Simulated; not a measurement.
## NiO₂: a vibration from a frozen displacement

All numbers below come from DFT r2SCAN, scalar-relativistic, plane waves, PAW. Cutoff 500 eV, Γ-centred 12×12×6 k-points, Gaussian smearing of 0.05 eV. No spin polarisation. A magnetic state may lie lower. Energies are free energies at this smearing, counted from the undisturbed cell; pressure is positive in compression.

The starting cell (relaxed at this level; it needn't be the usual structure):

```
Ni O
1.0
     2.77624    0.00000    0.00000
    -1.38812    2.40429    0.00000
     0.00000    0.00000    4.60700
Ni O
1 2
Cartesian
  0.0000 0.0000 2.3035
  1.3881 0.8014 3.2428
  0.0000 1.6029 1.3641
```

The cell holds layers and no dispersion correction was added, so their binding is poorly described.

Every Ni atom is moved by x along the Cartesian unit vector (0.000, -0.863, 0.506); the cell and all other atoms stay fixed. The cell's volume is 30.75 Å³; the moved atoms weigh 58.693 u together and the others 31.998 u. Some rows repeat others by symmetry and weren't run.

| x (Å) | ΔE (meV/cell) | total force on the moved atoms along the move (eV/Å) | pressure (GPa) |
| --- | --- | --- | --- |
| -0.1000 | 144.85 | 2.9365 | 1.8106 |
| -0.0875 | 110.54 | 2.5528 | 1.3800 |
| -0.0750 | 80.99 | 2.1761 | 1.0103 |
| -0.0500 | 35.85 | 1.4386 | 0.4507 |
| -0.0250 | 8.94 | 0.7158 | 0.1171 |
| 0.0000 | 0.00 | 0.0000 | 0.0075 |
| 0.0250 | 8.94 | -0.7158 | 0.1171 |
| 0.0500 | 35.85 | -1.4386 | 0.4507 |
| 0.0750 | 80.99 | -2.1761 | 1.0103 |
| 0.0875 | 110.54 | -2.5528 | 1.3800 |
| 0.1000 | 144.85 | -2.9365 | 1.8106 |

Q: What frequency belongs to this motion?

A: The force constant is k = −dF/dx = 28.631 eV/Å², from the parabola through x = -0.0250, 0 and 0.0250. In every cell the moved atoms swing against the rest, so the mass is μ = m₁m₂/(m₁ + m₂) = 20.708 u, and ν̃ = 521.5 cm⁻¹ × √(|k|/μ) = 613 cm⁻¹. The pattern needn't be a normal mode: ν̃² is then a weighted mean of the squared nonzero frequencies at the zone centre of this cell, taken without macroscopic field, so it lies between the lowest and the highest of them.

Q: How far does the harmonic law reach?

A: At x = -0.100 Å, kx²/2 = 143.16 meV against the computed 144.85 meV (+1.2 %): the well is still close to harmonic there.

Q: The pressure changes with x². What does that say about the frequency under compression?

A: With E = k(V)x²/2, k ∝ V^(−2γ) and x scaling with the cell as V^(1/3), P − P0 = −∂E/∂V = (2γ − 2/3) ΔE/V. At x = 0.0500 Å, V(P − P0) = 30.75 × 0.44319 / 160.2 eV = 85.06 meV and ΔE = 35.85 meV, so γ = 1/3 + V(P − P0)/(2ΔE) = 1.52. This is the Grüneisen parameter of the motion under uniform scaling of the cell: shrinking the cell evenly by 1 % in volume raises the frequency by about 1.52 %.

Cost: 6 runs of about 6.8 core-minutes in all, on AMD EPYC (Zen 3) (shared hosts).

The displacement runs along a Ni–O bond axis, shortening one bond while stretching the opposite one. The high force constant therefore mainly measures the stiffness of covalent Ni–O σ bonds within the layer. This fits the usual picture of formal Ni(IV), with filled t2g and empty σ-antibonding eg states.

Inversion symmetry at Ni cancels the odd terms in the energy. What remains is a slight hardening, as repulsion in the shortened bond outweighs the softening of the stretched one. The bond's cubic anharmonicity reappears in the coupling to volume, hence the rising pressure and positive Grüneisen parameter.

Because the move is oblique to the layers, 613 cm⁻¹ mixes the in-plane and out-of-plane polar modes, weighted towards the former; the Raman-active oxygen modes don't enter. It should not be assigned to a single infrared band. Nor does 1.52 give the shift under hydrostatic pressure, where a layered crystal contracts mostly between its layers and the Ni–O bonds probably shorten less than under uniform scaling.
